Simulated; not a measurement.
Clean, relaxed (111) surface of Si, space group Fd-3m (No. 227) (top face towards +c; atoms held fixed, by place in the list: 1, 2, 3, 4, 5, 6, 7, 8, 9, 10, 11, 12):

```xyz
24
Lattice="7.6672 0.0000 0.0000 -3.8336 6.6400 0.0000 0.0000 0.0000 24.0428" Properties=species:S:1:pos:R:3 pbc="T T T"
Si    3.8336    2.2133    8.5000
Si    1.9168    5.5333    8.5000
Si    0.0000    2.2133    8.5000
Si   -1.9168    5.5333    8.5000
Si    1.9168    3.3200    9.2825
Si    3.8336    0.0000    9.2825
Si   -1.9168    3.3200    9.2825
Si    0.0000    0.0000    9.2825
Si   -1.9168    3.3200   11.6301
Si    0.0000    0.0000   11.6301
Si    1.9168    3.3200   11.6301
Si    3.8336    0.0000   11.6301
Si    3.8336    4.4267   12.3898
Si    5.7504    1.1067   12.3898
Si    0.0000    4.4267   12.3898
Si    1.9168    1.1067   12.3898
Si    0.0000    4.4267   14.7932
Si    1.9168    1.1067   14.7932
Si    3.8336    4.4267   14.7932
Si    5.7504    1.1067   14.7932
Si   -1.9168    5.5333   15.4750
Si    0.0000    2.2133   15.4750
Si    1.9168    5.5333   15.4750
Si    3.8336    2.2133   15.4750
```

Level of theory: DFT PBE+D3(BJ), scalar-relativistic, plane waves, PAW. Settings: cutoff 420 eV, Γ-centred mesh 6×6×1 on the computed 24-atom cell, Gaussian smearing of 0.05 eV; no spin polarisation. A dipole correction removes the field between periodic images along c.

With the adsorbate the run is spin-polarised, so any moments that the slab's own atoms take up count into E_ads.

The adsorption energy is E(slab + adsorbate) − E(slab) − E(free adsorbate, spin-polarised where open-shell). With the adsorbate the cell is lengthened along c to keep the vacuum.

Problem. OCH3 is put at the top (Si) at (0.67, 0.33) site, one adsorbate per 50.9 Å². What structure does it relax to?

Solution. E_ads = -4.35 eV. Contacts: O–Si 1.67 Å. Bonds within the adsorbate: O–C 1.43 Å, C–H 1.10 Å, C–H 1.10 Å, C–H 1.10 Å.

```
Si O C H
1.0
     7.66719    0.00000    0.00000
    -3.83359    6.63998    0.00000
     0.00000    0.00000   28.09432
Si O C H
24 1 1 3
Direct
  0.66667 0.33333 0.30255
  0.66667 0.83333 0.30255
  0.16667 0.33333 0.30255
  0.16667 0.83333 0.30255
  0.50000 0.50000 0.33041
  0.50000 0.00000 0.33041
  0.00000 0.50000 0.33041
  0.00000 0.00000 0.33041
  0.00000 0.50000 0.41397
  0.00000 0.00000 0.41397
  0.50000 0.50000 0.41397
  0.50000 0.00000 0.41397
  0.83334 0.66664 0.44128
  0.83325 0.16669 0.44124
  0.33331 0.66661 0.44121
  0.33344 0.16668 0.44122
  0.33301 0.66566 0.52643
  0.33348 0.16621 0.52596
  0.83447 0.66841 0.52598
  0.83305 0.16605 0.52599
  0.16692 0.83365 0.55104
  0.16594 0.33149 0.55118
  0.66709 0.83347 0.55103
  0.66830 0.33612 0.55331
  0.67866 0.35387 0.61266
  0.59104 0.18146 0.64297
  0.62607 0.23474 0.67987
  0.42602 0.09373 0.63850
  0.65255 0.08113 0.63565
```

Each end is the local minimum or symmetric point that its start leads to. The slab is only 7.0 Å thick, so the energies aren't converged with thickness.

For at least one of the starts the bottom face's work function also shifts by over 0.1 eV: the slab is too thin to screen the adsorbate, so the work functions aren't converged with thickness.

Wall times, where recorded: PBE+D3(BJ) cell relaxation (2 atoms), 4.2 s on 2 threads; PBE+D3(BJ) relaxation (3 runs, 5 to 29 atoms), 50 s to 45 min each on 1 to 4 threads. They ran on various AMD EPYC, Arm Neoverse and Intel Xeon processors (where recorded). Launch command of the longest: `dft run input.yaml --threads 4 --pin off --max-ram 10240MiB --backend cpu --events-out ev --progress --plain --runs-dir out`. Each time covers all that its run computed. Some hosts were shared with other jobs. The program was a development build.
